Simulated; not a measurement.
Au$_{2}$S (Pn-3m) under several functionals

Plane-wave DFT with scalar-relativistic PAW potentials. The same structure was relaxed (cell and atoms, symmetry kept) in separate runs at each level. No spin polarisation.

| level | cutoff (eV) | k mesh | V (Å³/atom) | a (Å) | gap (eV) | B0 (GPa) |
| --- | --- | --- | --- | --- | --- | --- |
| PBEsol | 420 | 6×6×6 | 23.927 | 5.236 | 1.91 | – |
| r2SCAN | 500 | 6×6×6 | 24.508 | 5.278 | 2.43 | 78 |
| PBE | 420 | 6×6×6 | 25.191 | 5.327 | 1.98 | – |

Problem. Where does PBE+D3(BJ) (420 eV, k mesh 6×6×6) fall?

Solution. V (Å³/atom) 24.327, a (Å) 5.265, gap (eV) 2.09. Its volume is between those of PBEsol and r2SCAN. The usual order of volumes, PBEsol < PBE, holds here (23.927, 25.191 Å³/atom). As a rule PBEsol, built on the gradient expansion of slowly varying densities, lies between LDA and PBE; PBE's stronger gradient term for exchange weakens bonds. Adding D3 to PBE changes the volume by -3.4 %; the term is attractive, so it pulls cells in. r2SCAN lies 2.7 % under PBE in volume. Each gap belongs to its own cell, so it mixes the functional's effect with that of the volume; gaps are the least found on the k mesh or on a band path.

Spin-orbit coupling is left out, which matters for the bands of heavy elements.

Wall time of the runs with 6 atoms in the input, where recorded: r2SCAN single point (4 runs), 16 s each; PBE cell relaxation, 17 s; PBE+D3(BJ) cell relaxation, 27 s; PBEsol cell relaxation, 28 s; r2SCAN cell relaxation, 64 s. They ran on one thread of Arm Neoverse V2 or Intel Xeon at 2.7 GHz (where recorded). Each time covers all that its run computed. Some hosts were shared with other jobs. The program was a development build.
